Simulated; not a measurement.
The system is TaNi3.

```
Ta Ni
1.0
    -1.81350    1.81350    3.72750
     1.81350   -1.81350    3.72750
     1.81350    1.81350   -3.72750
Ta Ni
1 3
Direct
  0.00000 0.00000 0.00000
  0.50000 0.50000 0.00000
  0.25000 0.75000 0.50000
  0.75000 0.25000 0.50000
```

Base run:

| Quantity | Value |
| --- | --- |
| Program | unnamed code |
| Functional | LDA |
| Potentials or basis | all-electron LAPW, scalar-relativistic |
| Cutoff | 293 eV (chosen from the basis error) |
| Basis error allowed | 0.002 eV/atom |
| k mesh | 10 × 10 × 10 |
| Occupations | fermi-dirac, width 0.05 eV |
| Spin | collinear spin, ferromagnetic start |
| Starting moments | [0.0, 1.0, 1.0, 1.0] μB |

Its results: pressure -13.6 GPa; net moment 0.00 μB per cell.

Problem. The run is repeated on the same cell with these changes: functional from LDA to r2SCAN. What comes out?

Solution. Pressure -4.8 GPa; net moment 0.00 μB per cell.

Caveats: the starting moments weren't kept.

Wall time of the runs with 4 atoms in the input: LDA band structure, 87 s; r2SCAN band structure, 2.1 min. They ran on 4 threads of Arm Neoverse V2. The times give a sense of scale, and aren't a controlled comparison. The hosts were shared with other jobs. The program was a development build.
